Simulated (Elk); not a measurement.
# Where the states of BaZn lie

Space group Pm-3m (No. 221). a = 4.079 Å, b = 4.079 Å, c = 4.079 Å, α = 90.00°, β = 90.00°, γ = 90.00°
```
atom  site  symmetry       x       y       z
  Ba    1a      m-3m  0.0000  0.0000  0.0000
  Zn    1b      m-3m  0.5000  0.5000  0.5000
```

The runs use the primitive cell with vectors (4.079, 0.000, 0.000), (0.000, 4.079, 0.000), (0.000, 0.000, 4.079) Å, to which the k mesh refers.

The cell is the one relaxed in the Materials Project (mp-902), not relaxed further here; entries there can be hypothetical.

No spin–orbit coupling, which matters for the heavy atoms here.

These are results of DFT, PBE, all-electron APW+lo, Dirac cores, scalar-relativistic bands in Elk 11.2.3 with local patches, not measurements.

Numerical set-up: a Γ-centred 7×7×7 k mesh, Fermi–Dirac smearing of 0.0272 eV, R·Kmax = 8 on the mean sphere radius, lmax = 10, no spin polarisation; Elk's stock basis has no local orbital for empty d or f shells, so empty levels can lie too high; no run of a second program bears this one out, and levels, gaps and moments can depend on Elk's basis and start.

States per eV and cell, averaged over 0.4 eV, from -5.5 to 3.9 eV, with energies (bin centres) from the Fermi level; empty bins are left out. The partial columns, the largest 4 alone, are parts inside the muffin-tin spheres by angular momentum, or the part between the spheres (interstitial), summed over atoms of an element.

```json
{"E (eV)": "-5.4", "total": "0.00", "interstitial": "0.00", "Ba d": "0.00", "Zn p": "0.00", "Zn s": "0.00"}
{"E (eV)": "-5.0", "total": "0.09", "interstitial": "0.06", "Ba d": "0.00", "Zn p": "0.00", "Zn s": "0.03"}
{"E (eV)": "-4.7", "total": "0.26", "interstitial": "0.15", "Ba d": "0.00", "Zn p": "0.00", "Zn s": "0.08"}
{"E (eV)": "-4.3", "total": "0.47", "interstitial": "0.27", "Ba d": "0.00", "Zn p": "0.00", "Zn s": "0.16"}
{"E (eV)": "-3.9", "total": "1.16", "interstitial": "0.62", "Ba d": "0.03", "Zn p": "0.01", "Zn s": "0.43"}
{"E (eV)": "-3.5", "total": "2.18", "interstitial": "1.14", "Ba d": "0.08", "Zn p": "0.01", "Zn s": "0.84"}
{"E (eV)": "-3.1", "total": "0.84", "interstitial": "0.44", "Ba d": "0.04", "Zn p": "0.01", "Zn s": "0.33"}
{"E (eV)": "-2.7", "total": "0.15", "interstitial": "0.08", "Ba d": "0.01", "Zn p": "0.00", "Zn s": "0.06"}
{"E (eV)": "-2.3", "total": "0.03", "interstitial": "0.02", "Ba d": "0.00", "Zn p": "0.00", "Zn s": "0.01"}
{"E (eV)": "-1.6", "total": "0.07", "interstitial": "0.05", "Ba d": "0.00", "Zn p": "0.01", "Zn s": "0.00"}
{"E (eV)": "-1.2", "total": "0.40", "interstitial": "0.28", "Ba d": "0.03", "Zn p": "0.05", "Zn s": "0.01"}
{"E (eV)": "-0.8", "total": "1.13", "interstitial": "0.78", "Ba d": "0.12", "Zn p": "0.15", "Zn s": "0.01"}
{"E (eV)": "-0.4", "total": "2.31", "interstitial": "1.57", "Ba d": "0.26", "Zn p": "0.31", "Zn s": "0.02"}
{"E (eV)": "0.0", "total": "1.89", "interstitial": "1.26", "Ba d": "0.24", "Zn p": "0.24", "Zn s": "0.03"}
{"E (eV)": "0.4", "total": "1.43", "interstitial": "0.93", "Ba d": "0.22", "Zn p": "0.18", "Zn s": "0.02"}
{"E (eV)": "0.7", "total": "2.23", "interstitial": "1.42", "Ba d": "0.44", "Zn p": "0.24", "Zn s": "0.02"}
{"E (eV)": "1.1", "total": "1.23", "interstitial": "0.76", "Ba d": "0.28", "Zn p": "0.11", "Zn s": "0.02"}
{"E (eV)": "1.5", "total": "1.55", "interstitial": "0.92", "Ba d": "0.37", "Zn p": "0.13", "Zn s": "0.05"}
{"E (eV)": "1.9", "total": "3.18", "interstitial": "1.86", "Ba d": "0.85", "Zn p": "0.27", "Zn s": "0.05"}
{"E (eV)": "2.3", "total": "2.18", "interstitial": "1.23", "Ba d": "0.61", "Zn p": "0.25", "Zn s": "0.01"}
{"E (eV)": "2.7", "total": "1.90", "interstitial": "1.07", "Ba d": "0.48", "Zn p": "0.22", "Zn s": "0.03"}
{"E (eV)": "3.1", "total": "1.32", "interstitial": "0.74", "Ba d": "0.38", "Zn p": "0.10", "Zn s": "0.02"}
{"E (eV)": "3.4", "total": "1.98", "interstitial": "1.05", "Ba d": "0.71", "Zn p": "0.07", "Zn s": "0.01"}
{"E (eV)": "3.8", "total": "1.93", "interstitial": "1.01", "Ba d": "0.71", "Zn p": "0.07", "Zn s": "0.02"}
```

Run time: the Elk run behind this (2 atoms in its input) needed 53 s of wall time on one thread (processor not recorded).
